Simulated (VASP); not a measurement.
TiO: band structure with r2SCAN

The system is TiO.

```xyz
2
Lattice="3.0310 0.0000 0.0000 -1.5155 2.6249 0.0000 0.0000 0.0000 3.2377" Properties=species:S:1:pos:R:3 pbc="T T T"
Ti    1.5155    0.8750    0.0000
O     0.0000    0.0000    1.6188
```

* Program: VASP 6.6.1
* Task: band structure
* Functional: r2SCAN
* Potentials or basis: VASP PAW PBE potentials, release 64 (Ti_sv, O)
* Cutoff: 520 eV
* k mesh: 10 × 10 × 8
* Occupations: fermi-dirac, width 0.05 eV
* Spin: no spin polarisation
* Further INCAR settings: ALGO = Normal; EDIFF = 1e-07

```yaml
Pressure: -39.2 GPa
Band_gap_on_the_k_mesh: 0.17 eV, direct
Band_gap_along_the_path: 0.17 eV, direct
```

Stress tensor (GPa, compression positive):
```
-32.16   0.00   0.00
  0.00 -32.16   0.00
  0.00   0.00 -53.25
```

Levels at the corners of the path, in eV from the valence-band top:
```csv
point,band 7,band 8,band 9,band 10,band 11,band 12
Γ,-4.01,-4.01,-2.42,0.97,1.09,1.09
M,-5.19,-4.04,-1.64,1.42,1.58,2.14
M,-5.19,-4.04,-1.64,1.42,1.58,2.14
K,-5.69,-5.18,-0.08,0.61,0.78,1.01
K,-5.69,-5.18,-0.08,0.61,0.78,1.01
Γ,-4.01,-4.01,-2.42,0.97,1.09,1.09
Γ,-4.01,-4.01,-2.42,0.97,1.09,1.09
A,-3.77,-3.77,0.00,0.17,0.17,1.86
A,-3.77,-3.77,0.00,0.17,0.17,1.86
L,-6.17,-4.72,-0.88,1.27,1.89,2.25
L,-6.17,-4.72,-0.88,1.27,1.89,2.25
H,-6.10,-5.10,-0.39,1.39,1.69,2.33
H,-6.10,-5.10,-0.39,1.39,1.69,2.33
A,-3.77,-3.77,0.00,0.17,0.17,1.86
L,-6.17,-4.72,-0.88,1.27,1.89,2.25
M,-5.19,-4.04,-1.64,1.42,1.58,2.14
K,-5.69,-5.18,-0.08,0.61,0.78,1.01
H,-6.10,-5.10,-0.39,1.39,1.69,2.33
```

Wall time 56 s on 1 thread of Intel(R) Xeon(R) 6975P-C (Granite Rapids) (shared host), peak memory 0.17 GiB.

Caveat: the pressure on the cell as given is tens of GPa; the PAW data sets were made with another functional, which shifts forces and pressure a little. r2SCAN opens gaps a little over a GGA but as a rule still falls short of measured ones.
